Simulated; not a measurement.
CaPb$_{3}$ in the program, settings compared

Run with:

```bash
dft run input.yaml --threads 1 --pin off --max-ram 2560MiB --backend cpu --events-out ev --progress --plain --runs-dir out
```

input.yaml:

```yaml
crystal:
  lattice:
    - [4.892521, 0.0, 0.0]
    - [0.0, 4.892521, 0.0]
    - [0.0, 0.0, 4.892521]
  atoms:
    - { symbol: Ca, position: [0.0, 0.0, 0.0] }
    - { symbol: Pb, position: [0.0, 0.5, 0.5] }
    - { symbol: Pb, position: [0.5, 0.0, 0.5] }
    - { symbol: Pb, position: [0.5, 0.5, 0.0] }
  symmetry: { tolerance: 0.0003 }
kpoints:
  mp_grid: { grid: [4, 4, 4], shift: [0, 0, 0] }
magnetization:
  spin_polarized: false
scf:
  occupations: { method: fermi_dirac }
hamiltonian:
  pseudopotentials: { kind: paw }
  xc: r2scan
basis:
  ecutwfc: 500
output:
  forces: true
  stress: true
  eigenvalues: true
  write_density: true
  write_potential: true
  elf: true
  volumetric_format: npy
```

Origin of the cell: a database entry, scaled a little.

The smearing width isn't typed, so it takes its default of 0.1 eV.

Output of this run (shortened):

```
Pseudopotentials: kind: paw
Pseudopotential: Ca, paw, valence charge 10, recommended cutoff 500 eV (meta_gga), Ca.paw
Pseudopotential: Pb, paw, valence charge 14, recommended cutoff 500 eV (meta_gga), Pb.paw
Functional definition: r2SCAN
  exchange = r2scan_x(k0 = k0, k1 = k1, a1 = a1)
  correlation = r2scan_c
Crystal: 4 atoms, lattice volume = 117.111 Å³
Basis set: ecut = 500 eV, 2945 PW (Γ), exchange–correlation on 144×144×144 points (64 copies of the dense FFT grid, shifted against one another)
Bands: 32, of which v1, the nominal top of the filled ones, is band 26 counted from 1 (25 counted from 0)
Symmetry: 48 space group operations
Space group: Pm-3m (ITA 221), of the structure as read, at distance tolerance 1.5e-3 Å
[… 7 lines left out …]
Initial density: superposition of atomic densities (neutral atoms: chi_scale 0, normalization atom), corrected by the library's trained network
Functional: x = r2scan, c = r2scan; τ floored in thin density (d = 2e-4 eV/Å³)
SCF iter   1: F=—  HF=-37585.699631 eV  Δρ=7.56e-3  dr2=1.10e-1  dr2_τ=9.29e-3
SCF iter   2: F=—  HF=-37585.730924 eV  Δρ=2.76e-3  dr2=1.86e-2  dr2_τ=5.31e-4  defer=1
SCF iter   3: F=—  HF=-37585.727908 eV  Δρ=7.42e-4  dr2=7.56e-4  dr2_τ=7.54e-5  defer=1
SCF iter   4: F=—  HF=-37585.728191 eV  Δρ=1.73e-4  dr2=5.42e-5  dr2_τ=3.00e-6  defer=1
SCF iter   5: F=—  HF=-37585.728218 eV  Δρ=4.81e-5  dr2=3.89e-6  dr2_τ=1.22e-7  defer=1
SCF iter   6: F=—  HF=-37585.728223 eV  Δρ=1.46e-5  dr2=2.51e-7  dr2_τ=4.67e-9  defer=1
SCF iter   7: F=-37585.728223 eV  HF=-37585.728223 eV  Δρ=3.22e-6  dr2=1.54e-8  dr2_τ=3.33e-10
SCF 1 converged in 7 iterations: F = -37585.728223 eV  dr2 = 1.54e-8
SCF converged after 7 iterations
Free energy (F): -37585.728223 eV
Harris-Foulkes:  -37585.728223 eV  (|F-HF|=2.12e-8)
Internal energy: -37585.645764 eV  (E = F + TS)
E sigma→0 (E₀):  -37585.686994 eV
Entropy (-TS):   -0.082460 eV (-20.615 meV/atom)
Fermi energy:    10.424861 eV
--- Per-component energies (eV) ---
  E_band       = -276.220914
  E_kinetic    = 1147.178797
  E_local      = -3784.615756  (includes V_loc(G=0)·N_el)
  E_nonlocal   = 1114.036977
  E_hartree    = 1465.672828
  E_xc         = -760.528753
  E_vxc        = -629.458458  (∫ρ·V_xc dr)
  E_paw        = -32169.227221  (= ΣΔE_a)
  E_vpaw       = -1099.000334  (= ΣTr[D̂ρ^β])
  E_aug_tail   = 0.000054  (compensation charges beyond the density's cutoff)
  E_vtau       = 44.290422  (kinetic-family band-sum trace: ∫τ·v_τ [+ j·A + Jᵃ·Aᵃ] dr)
  E_ewald      = -4600.838532
  E_core_change = 2.675842  (= ΣΔE_core)
  E_smearing   = -0.082460  (= −TS)
  Σ components = -37585.728223   (vs F -37585.728223, Δ=0.00e0)
--- Forces (eV/Å), atoms counted from 1 ---
  atom   1  Ca    -0.000000     0.000000     0.000000
  atom   2  Pb     0.000000     0.000000    -0.000000
  atom   3  Pb     0.000000    -0.000000     0.000000
  atom   4  Pb     0.000000     0.000000     0.000000
  max |Σ_I F_I| component: 0.0 eV/Å
--- Stress (GPa, compression-positive) ---
        1.229977      -0.000000       0.000000
        0.000000       1.229977       0.000000
        0.000000      -0.000000       1.229977
  P = ⅓ Tr σ = 1.2300 GPa (12.300 kbar)
```

The same input was run again with these changes:

1. `crystal.symmetry` { tolerance: 0.0003 } → { detect: false }
2. `kpoints.mp_grid.shift` [0, 0, 0] → [0.5, 0.5, 0.5]
3. `scf.lower_state_search` default → "off"; `kpoints.mp_grid.grid` [4, 4, 4] → [3, 3, 3]
4. `crystal.lattice` scaled; `scf.max_iter` default → 80

```
 run        end  SCF iterations  P (GPa)  max force component (eV/Å)  moment (μB)  ΔE(σ→0) (meV/atom)
base  converged               7     1.23                       0.000            –                   0
   1  converged               7     1.23                       0.000            –                0.00
   2  converged               7     0.55                       0.000            –              -57.53
   3  converged               7    -0.24                       0.000            –               -7.15
   4  converged              10    -0.64                       0.000            –                   –
```

Energies are compared only where functional, datasets, charge and starting cell are the same.

Not properties of the system: run 3 (too coarse or loose: `kpoints.mp_grid.grid` = [3, 3, 3]), run 4 (a lattice typed in bohr).

Caveats of the base run: no spin-orbit coupling, though heavy elements are present; the k mesh is coarse if the cell is a metal.

The base run ran for 8 s on 1 thread of Arm Neoverse V2, with other jobs on the host, peak memory 0.55 GiB, from the program's own first density.
